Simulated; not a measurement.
Na$_{2}$Se: computed DOS

```
Na Se
1.0
     0.00000    3.40450    3.40450
     3.40450    0.00000    3.40450
     3.40450    3.40450    0.00000
Na Se
2 1
Direct
  0.25000 0.25000 0.25000
  0.75000 0.75000 0.75000
  0.00000 0.00000 0.00000
```

The cell is COD entry 1011378, as deposited and not checked against the literature; nothing was relaxed. It is an old determination, and later ones may differ.

All numbers below come from an electronic-structure code, DFT, PBE, all-electron LAPW, scalar-relativistic.

The runs use a Γ-centred 6×6×6 k mesh, Fermi–Dirac smearing of 0.02 eV, basis error target 0.5 meV/atom, no spin polarisation.

States per eV and cell, averaged over 0.6 eV, from -2.2 to 5.4 eV, with energies (bin centres) from the valence-band top; empty bins are left out. The partial columns, the largest 3 alone, are projections on Löwdin-orthogonalised atomic shells (those that the program's projection atoms carry: the occupied ones and, for some elements, an empty d or f shell; other empty shells have no column), summed over atoms of an element. Weights on diffuse s and p shells depend on that basis and aren't pure angular character.

```tsv
E (eV)	total	Se 4p	Na 3s	Se 4s
-2.0	0.01	0.01	0.00	0.00
-1.4	3.01	2.27	0.67	0.03
-0.8	2.92	2.60	0.25	0.01
-0.2	4.06	3.95	0.04	0.00
2.2	0.01	0.00	0.01	0.00
2.8	0.10	0.02	0.06	0.02
3.4	0.31	0.05	0.17	0.04
4.0	1.35	0.15	0.54	0.08
4.6	1.56	0.12	0.59	0.06
5.2	0.09	0.00	0.05	0.00
```

Problem. Which of the resolved shells contributes most in the top eV of the valence band?

Solution. Se 4p, with 94 % of all states there; Na 3s follows with 4 %.

The run behind this (3 atoms in its input) took 22 s of wall time on one thread (processor not recorded). Launch command: `dft run input.yaml --threads 1 --pin off --max-ram 3072MiB --backend cpu --events-out ev --progress --plain --runs-dir out`. The program was a development build.
